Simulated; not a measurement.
BiS2 (C2/m) from a database structure: a relaxation of cell and atoms in a plane-wave code (PBEsol). The input holds the cell as the database lists it.

```yaml
crystal:
  lattice:
    - [7.9355029432, -2.0220538047, 0.0]
    - [7.9355029432, 2.0220538047, 0.0]
    - [-7.032557463, 0.0, 9.2936995377]
  atoms:
    - { symbol: Bi, position: [0.70023098, 0.70023098, 0.598865] }
    - { symbol: Bi, position: [0.60860479, 0.60860479, 0.89381618] }
    - { symbol: Bi, position: [0.39139521, 0.39139521, 0.10618382] }
    - { symbol: Bi, position: [0.29976903, 0.29976903, 0.401135] }
    - { symbol: S, position: [0.65795539, 0.65795539, 0.3445309] }
    - { symbol: S, position: [0.21116786, 0.21116786, 0.8498508] }
    - { symbol: S, position: [0.07768705, 0.07768705, 0.03838744] }
    - { symbol: S, position: [0.78883214, 0.78883214, 0.1501492] }
    - { symbol: S, position: [0.96435807, 0.96435807, 0.55068574] }
    - { symbol: S, position: [0.92231295, 0.92231295, 0.96161256] }
    - { symbol: S, position: [0.34204461, 0.34204461, 0.6554691] }
    - { symbol: S, position: [0.03564193, 0.03564193, 0.44931426] }
kpoints:
  mp_grid: { grid: [6, 6, 2] }
hamiltonian:
  xc: pbesol
scf:
  occupations: { method: fermi_dirac, width: 0.03 }
relax:
  f_tol: 0.01
  cell: {}
  max_steps: 120
```

The trajectory has 9 recorded frames, each with fractional positions and then forces in eV/Å along x, y and z. The last, and any step after a large change of cell, is solved on a basis re-selected at its cell; pressure is positive in compression.

Step 1: energy 0.0 meV/atom from step 1, largest force component 0.244 eV/Å, pressure -1.47 GPa; a = 8.189 Å, b = 8.189 Å, c = 11.655 Å, α = 125.78°, β = 125.78°, γ = 28.59°
```
Bi 0.7002 0.7002 0.5989     0.010   0.000   0.026
Bi 0.6086 0.6086 0.8938    -0.001   0.000  -0.038
Bi 0.3914 0.3914 0.1062     0.001   0.000   0.038
Bi 0.2998 0.2998 0.4011    -0.010   0.000  -0.026
S  0.6580 0.6580 0.3445    -0.016   0.000  -0.033
S  0.2112 0.2112 0.8499     0.002   0.000  -0.092
S  0.0777 0.0777 0.0384     0.244   0.000   0.114
S  0.7888 0.7888 0.1501    -0.002   0.000   0.092
S  0.9644 0.9644 0.5507    -0.158   0.000   0.089
S  0.9223 0.9223 0.9616    -0.244   0.000  -0.114
S  0.3420 0.3420 0.6555     0.016   0.000   0.033
S  0.0356 0.0356 0.4493     0.158   0.000  -0.089
```

Step 2 (rejected): energy +6.2 meV/atom from step 1, largest force component 0.258 eV/Å, pressure +3.44 GPa; a = 7.905 Å, b = 7.905 Å, c = 11.167 Å, α = 126.26°, β = 126.26°, γ = 28.82°
```
Bi 0.7023 0.7023 0.6063     0.001   0.000   0.239
Bi 0.6047 0.6047 0.8867    -0.083   0.000  -0.258
Bi 0.3953 0.3953 0.1133     0.083   0.000   0.258
Bi 0.2977 0.2977 0.3937    -0.001   0.000  -0.239
S  0.6497 0.6497 0.3356     0.177   0.000  -0.069
S  0.2106 0.2106 0.8390    -0.068   0.000   0.171
S  0.0818 0.0818 0.0436    -0.025   0.000  -0.136
S  0.7894 0.7894 0.1610     0.068   0.000  -0.171
S  0.9645 0.9645 0.5548     0.001   0.000   0.105
S  0.9182 0.9182 0.9564     0.025   0.000   0.136
S  0.3503 0.3503 0.6644    -0.177   0.000   0.069
S  0.0355 0.0355 0.4452    -0.001   0.000  -0.105
```

Step 3: energy -8.1 meV/atom from step 1, largest force component 0.123 eV/Å, pressure -0.11 GPa; a = 8.104 Å, b = 8.104 Å, c = 11.436 Å, α = 126.07°, β = 126.07°, γ = 28.59°
```
Bi 0.7014 0.7014 0.6024     0.010   0.000   0.105
Bi 0.6067 0.6067 0.8899    -0.038   0.000  -0.117
Bi 0.3933 0.3933 0.1101     0.038   0.000   0.117
Bi 0.2986 0.2986 0.3976    -0.010   0.000  -0.105
S  0.6550 0.6550 0.3407     0.033   0.000  -0.051
S  0.2111 0.2111 0.8460    -0.005   0.000  -0.026
S  0.0790 0.0790 0.0400     0.123   0.000   0.010
S  0.7889 0.7889 0.1540     0.005   0.000   0.026
S  0.9646 0.9646 0.5525    -0.089   0.000   0.074
S  0.9210 0.9210 0.9600    -0.123   0.000  -0.010
S  0.3450 0.3450 0.6593    -0.033   0.000   0.051
S  0.0354 0.0354 0.4475     0.089   0.000  -0.074
```

Step 4: energy -10.3 meV/atom from step 1, largest force component 0.177 eV/Å, pressure +0.16 GPa; a = 8.108 Å, b = 8.108 Å, c = 11.243 Å, α = 126.46°, β = 126.46°, γ = 28.54°
```
Bi 0.7040 0.7040 0.6085     0.040   0.000   0.095
Bi 0.6018 0.6018 0.8792     0.039   0.000  -0.043
Bi 0.3982 0.3982 0.1208    -0.039   0.000   0.043
Bi 0.2960 0.2960 0.3915    -0.040   0.000  -0.095
S  0.6540 0.6540 0.3386     0.081   0.000  -0.061
S  0.2139 0.2139 0.8492    -0.003   0.000  -0.177
S  0.0784 0.0784 0.0365     0.005   0.000  -0.101
S  0.7861 0.7861 0.1508     0.003   0.000   0.177
S  0.9646 0.9646 0.5535    -0.047   0.000  -0.010
S  0.9216 0.9216 0.9635    -0.005   0.000   0.101
S  0.3460 0.3460 0.6614    -0.081   0.000   0.061
S  0.0354 0.0354 0.4465     0.047   0.000   0.010
```

Step 5 (rejected): energy -5.5 meV/atom from step 1, largest force component 0.392 eV/Å, pressure -0.27 GPa; a = 8.183 Å, b = 8.183 Å, c = 11.228 Å, α = 127.19°, β = 127.19°, γ = 28.24°
```
Bi 0.7109 0.7109 0.6157    -0.062   0.000   0.011
Bi 0.6021 0.6021 0.8707    -0.037   0.000  -0.141
Bi 0.3979 0.3979 0.1293     0.037   0.000   0.141
Bi 0.2891 0.2891 0.3843     0.062   0.000  -0.011
S  0.6507 0.6507 0.3342    -0.008   0.000   0.121
S  0.2155 0.2155 0.8437    -0.088   0.000   0.239
S  0.0738 0.0738 0.0209    -0.377   0.000   0.392
S  0.7845 0.7845 0.1563     0.088   0.000  -0.239
S  0.9617 0.9617 0.5491     0.099   0.000   0.096
S  0.9262 0.9262 0.9791     0.377   0.000  -0.392
S  0.3493 0.3493 0.6658     0.008   0.000  -0.121
S  0.0383 0.0383 0.4509    -0.099   0.000  -0.096
```

Step 6: energy -10.9 meV/atom from step 1, largest force component 0.108 eV/Å, pressure -0.05 GPa; a = 8.110 Å, b = 8.110 Å, c = 11.227 Å, α = 126.43°, β = 126.43°, γ = 28.45°
```
Bi 0.7088 0.7088 0.6154    -0.014   0.000  -0.108
Bi 0.6015 0.6015 0.8738    -0.083   0.000   0.003
Bi 0.3985 0.3985 0.1262     0.083   0.000  -0.003
Bi 0.2912 0.2912 0.3846     0.014   0.000   0.108
S  0.6533 0.6533 0.3386    -0.015   0.000   0.024
S  0.2152 0.2152 0.8483     0.013   0.000  -0.013
S  0.0772 0.0772 0.0325    -0.019   0.000  -0.053
S  0.7848 0.7848 0.1517    -0.013   0.000   0.013
S  0.9630 0.9630 0.5515    -0.006   0.000  -0.019
S  0.9228 0.9228 0.9675     0.019   0.000   0.053
S  0.3467 0.3467 0.6614     0.015   0.000  -0.024
S  0.0370 0.0370 0.4485     0.006   0.000   0.019
```

Step 7: energy -11.2 meV/atom from step 1, largest force component 0.065 eV/Å, pressure -0.05 GPa; a = 8.137 Å, b = 8.137 Å, c = 11.194 Å, α = 126.75°, β = 126.75°, γ = 28.41°
```
Bi 0.7073 0.7073 0.6132    -0.012   0.000   0.044
Bi 0.5999 0.5999 0.8725     0.065   0.000   0.051
Bi 0.4001 0.4001 0.1275    -0.065   0.000  -0.051
Bi 0.2927 0.2927 0.3868     0.012   0.000  -0.044
S  0.6535 0.6535 0.3372    -0.003   0.000  -0.018
S  0.2148 0.2148 0.8477    -0.006   0.000   0.020
S  0.0766 0.0766 0.0310    -0.024   0.000   0.003
S  0.7852 0.7852 0.1523     0.006   0.000  -0.020
S  0.9635 0.9635 0.5520     0.007   0.000   0.009
S  0.9234 0.9234 0.9690     0.024   0.000  -0.003
S  0.3465 0.3465 0.6628     0.003   0.000   0.018
S  0.0365 0.0365 0.4480    -0.007   0.000  -0.009
```

Step 8: energy -11.3 meV/atom from step 1, largest force component 0.009 eV/Å, pressure 0.00 GPa; a = 8.127 Å, b = 8.127 Å, c = 11.200 Å, α = 126.65°, β = 126.65°, γ = 28.46°
```
Bi 0.7075 0.7075 0.6134    -0.002   0.000  -0.009
Bi 0.6010 0.6010 0.8742     0.003   0.000  -0.008
Bi 0.3990 0.3990 0.1258    -0.003   0.000   0.008
Bi 0.2925 0.2925 0.3866     0.002   0.000   0.009
S  0.6534 0.6534 0.3374     0.001   0.000   0.003
S  0.2145 0.2145 0.8475    -0.002   0.000   0.002
S  0.0769 0.0769 0.0318     0.001   0.000   0.000
S  0.7855 0.7855 0.1525     0.002   0.000  -0.002
S  0.9634 0.9634 0.5520     0.000   0.000  -0.002
S  0.9231 0.9231 0.9682    -0.001   0.000   0.000
S  0.3466 0.3466 0.6626    -0.001   0.000  -0.003
S  0.0366 0.0366 0.4480     0.000   0.000   0.002
```

Step 9: energy -11.1 meV/atom from step 1, largest force component 0.009 eV/Å, pressure 0.00 GPa; a = 8.127 Å, b = 8.127 Å, c = 11.200 Å, α = 126.65°, β = 126.65°, γ = 28.46°
```
Bi 0.7075 0.7075 0.6134    -0.002   0.000  -0.009
Bi 0.6010 0.6010 0.8742     0.003   0.000  -0.009
Bi 0.3990 0.3990 0.1258    -0.003   0.000   0.009
Bi 0.2925 0.2925 0.3866     0.002   0.000   0.009
S  0.6534 0.6534 0.3374     0.001   0.000   0.002
S  0.2145 0.2145 0.8475    -0.002   0.000   0.002
S  0.0769 0.0769 0.0318     0.001   0.000   0.000
S  0.7855 0.7855 0.1525     0.002   0.000  -0.002
S  0.9634 0.9634 0.5520     0.000   0.000  -0.002
S  0.9231 0.9231 0.9682    -0.001   0.000   0.000
S  0.3466 0.3466 0.6626    -0.001   0.000  -0.002
S  0.0366 0.0366 0.4480     0.000   0.000   0.002
```

The walk took 8 steps and changed the volume by -6.9 %. The last SCF, on a fresh basis, lies 11.1 meV an atom below the first. At the end: it is monoclinic, C2/m (No. 12); a = 15.756 Å, b = 3.996 Å, c = 11.200 Å, β = 128.0° in the conventional setting, 23.15 Å³ an atom. Bi has 8 S at 2.65–3.27 Å; Bi has 8 S at 2.65–3.48 Å; S has 4 Bi at 2.65–3.16 Å; S has 5 Bi at 2.65–3.24 Å; S has 1 S at 2.06 Å and 3 Bi at 2.84–3.27 Å; S has 1 S at 2.08 Å and 4 Bi at 2.92–3.48 Å.

Run as `dft run input.yaml --threads 4 --pin off --max-ram 4608MiB --backend cpu --events-out ev --progress --plain --runs-dir out`. It took 35 s on 4 threads of Intel(R) Xeon(R) 6975P-C (Granite Rapids) (shared host), load about 0.3 per core; peak host memory 1.1 GiB.

No spin polarisation and no zero-point or thermal motion.
